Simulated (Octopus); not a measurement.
The system is LiO.

```
O Li
1.0
     2.67161    0.00000    0.00000
     0.00000    2.67161    0.00000
     0.00000    0.00000    2.13188
O Li
1 1
Direct
  0.50000 0.50000 0.50000
  0.00000 0.00000 0.00000
```

The cell comes from a database or a generator and needn't be the stable form of this composition.

* Program: Octopus 16.4
* Task: single point
* Functional: PBEsol
* Potentials or basis: pseudodojo_pbesol (PseudoDojo 0.4, PBEsol)
* Grid spacing: 0.116 × 0.116 × 0.118 Å
* k mesh: 10 × 10 × 12
* Occupations: fermi-dirac, width 0.05 eV
* Spin: no spin polarisation

On this cell: largest force under 0.003 eV/Å; band gap on the k mesh none (metal or under the smearing width).

The same run follows on a disturbed copy (atoms moved at random, drawn with an rms of 0.05 Å):

```xyz
2
Lattice="2.6716 0.0000 0.0000 0.0000 2.6716 0.0000 0.0000 0.0000 2.1319" Properties=species:S:1:pos:R:3 pbc="T T T"
O     1.3427    1.3011    1.0536
Li    0.0386    0.0438   -0.0383
```

**Question.** What changes?

**Answer.** The energy (extrapolated to zero smearing) moves by +1.9 meV/atom; largest force 0.129 eV/Å; band gap on the k mesh none (metal or under the smearing width).

Forces in eV/Å, atoms in the order of the input:
```
O    0.047  0.116 -0.032
Li  -0.047 -0.116  0.032
```

Caveats: an odd number of electrons without spin polarisation forces a metal; a magnetic or distorted state may lie lower.

Run times: of two timed runs behind this (PBEsol single point; inputs of 2 atoms), the shorter needed 4.1 min of wall time and the longer 18 min, on one thread of Arm Neoverse V1. Launch command: `OMP_NUM_THREADS=1 octopus > out.log`. The hosts were shared with other jobs, which can slow a run.
